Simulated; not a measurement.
## Local coordination and C_Q of 33S

Computed with an electronic-structure code: DFT, r2SCAN, plane waves and PAW, scalar-relativistic, 500 eV cutoff. Q = -69.40 mb (Pyykkö 2018), I = 3/2. The cells come from the COD and the Materials Project (computed, not necessarily observed phases), with the atoms as given or relaxed (PBE, cell held). Forces reach 0.3 eV/Å in them. Spin–orbit coupling is left out, which moves gradients at and beside heavy atoms (Bi, Pb) by some per cent and at some sites by far more. At most two sites a crystal are listed; metals, magnetic cells and gradients under 0.03 × 10²¹ V/m² (0.12 where the gap is under 1 eV) that symmetry doesn't force to zero are left out, and those under about 0.1 are uncertain even in sign.

| crystal | space group | first shell of S | C_Q (MHz) | η |
| --- | --- | --- | --- | --- |
| K6MgSb2S8 | P1 | 1 Sb at 2.49 Å, 1 Mg at 2.54 Å, angle 81°; also 2 K at 3.24–3.26 Å | -21.3 | 0.40 |
| K6MgSb2S8 | P1 | 1 Sb at 2.41 Å, 1 Mg at 2.55 Å, angle 100°; also 1 K at 3.33 Å | -29.9 | 0.26 |
| SrCdSiS4 | Ama2 | 1 Si at 2.16 Å, 1 Cd at 2.47 Å, angle 105°; also 2 Sr at 3.01 Å | -16.6 | 0.88 |
| SrCdSiS4 | Ama2 | 1 Si at 2.12 Å, 1 Cd at 2.64 Å, angle 110°; also 2 Sr at 3.12 Å, 1 Cd at 3.38 Å | -16.7 | 0.52 |
| SrLi2SnS4 | I-42m | 1 Sn at 2.41 Å, 2 Li at 2.46 Å; also 2 Sr at 3.07–3.25 Å | ? | ? |
| ZnCu2SnS4 | I-4 | 2 Cu at 2.30 Å, 1 Zn at 2.35 Å, 1 Sn at 2.46 Å | ? | ? |
| Bi2S3 | Pnma | 5 Bi at 2.63–3.05 Å | -7.73 | 0.84 |
| Bi2S3 | Pnma | 5 Bi at 2.70–3.32 Å | 15.1 | 0.18 |
| Y4S3N2 | Pnnm | 5 Y at 2.80–2.89 Å | 2.25 | 0.81 |
| Bi2Te2Pb2S3 | P-3m1 | 6 Pb at 3.00 Å | ? | ? |
| Y4S3N2 | Pnnm | 6 Y at 2.85–2.96 Å | -4.52 | 0.78 |

**Question.** Estimate the withheld values.

**Answer.** SrLi2SnS4 (1 Sn at 2.41 Å, 2 Li at 2.46 Å; also 2 Sr at 3.07–3.25 Å): C_Q = -22.5 MHz, η = 0.11; ZnCu2SnS4 (2 Cu at 2.30 Å, 1 Zn at 2.35 Å, 1 Sn at 2.46 Å): C_Q = -18.2 MHz, η = 0.31; Bi2Te2Pb2S3 (6 Pb at 3.00 Å): C_Q = 0.509 MHz, η = 0.00.

By the number of first neighbours, |C_Q| spans 17 to 30 MHz with 2, 2.3 to 15 MHz with 5, 0.51 to 4.5 MHz with 6.

In Bi2Te2Pb2S3, ZnCu2SnS4 small gradients can still move by 0.1 × 10²¹ V/m² or more with the k-mesh.

The crystals are a selection from a larger pool of database entries, not a random sample of it.

Time and hardware: 7 timed runs behind this (inputs of 8 to 20 atoms) needed 53 s to 7.8 min of wall time each (median 2.1 min), on 1 to 2 threads of various Arm Neoverse and Intel Xeon processors. Launch command of the longest: `dft run input.yaml --threads 2 --pin off --max-ram 5120MiB --backend cpu --events-out ev --progress --plain --runs-dir out`. The hosts were shared, and the program was a development build.
